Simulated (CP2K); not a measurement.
The system is CdAu.

```xyz
2
Lattice="3.3200 0.0000 0.0000 0.0000 3.3200 0.0000 0.0000 0.0000 3.3200" Properties=species:S:1:pos:R:3 pbc="T T T"
Au    0.0000    0.0000    0.0000
Cd    1.6600    1.6600    1.6600
```

* Program: CP2K 2026.2
* Task: relaxation of cell and atoms
* Functional: PBE
* Potentials or basis: POTENTIAL_UZH Au GTH-PBE-q11, Cd GTH-PBE-q12; TZVP-MOLOPT-PBE-GTH basis
* Density cutoff: 9524 eV
* k mesh: 6 × 6 × 6
* Occupations: fermi-dirac, width 0.05 eV
* Spin: no spin polarisation

At the start: pressure 8.8 GPa; volume 18.30 Å³/atom.

**Question.** How do energy, volume and symmetry change on relaxing?

**Answer.** Over 6 steps the energy falls by 36.5 meV/atom and the volume is 19.74 Å³/atom (+7.9 %); space group Pm-3m (No. 221, to 0.05 Å).

Step by step:
| step | energy change (eV) | largest force (eV/Å) | volume (Å³) |
| --- | --- | --- | --- |
| 1 | 0.0000 | 0.0000 | 36.59 |
| 2 | -0.0107 | 0.0000 | 36.80 |
| 3 | -0.0717 | 0.0000 | 39.09 |
| 4 | -0.0729 | 0.0000 | 39.43 |
| 5 | -0.0729 | 0.0000 | 39.48 |
| 6 | -0.0729 | 0.0000 | 39.48 |

Final structure:
```
Au Cd
1.0
     3.40517    0.00000    0.00000
     0.00000    3.40517    0.00000
     0.00000    0.00000    3.40517
Au Cd
1 1
Direct
  0.00000 0.00000 0.00000
  0.50000 0.50000 0.50000
```

Caveat: with these potentials and basis sets, volumes of gold and of layered tellurides can stand 1.5 % and more from those of plane-wave programs; the basis of atomic orbitals isn't converged, which shifts pressures, moduli and gaps.

Timing: the PBE cell relaxation behind this (2 atoms in its input) took 4.2 min on one thread of Arm Neoverse V1. The command was `OMP_NUM_THREADS=1 cp2k.psmp -i cdau_vcrelax.inp -o cdau_vcrelax.out`. The host was shared with other jobs, which can slow a run.
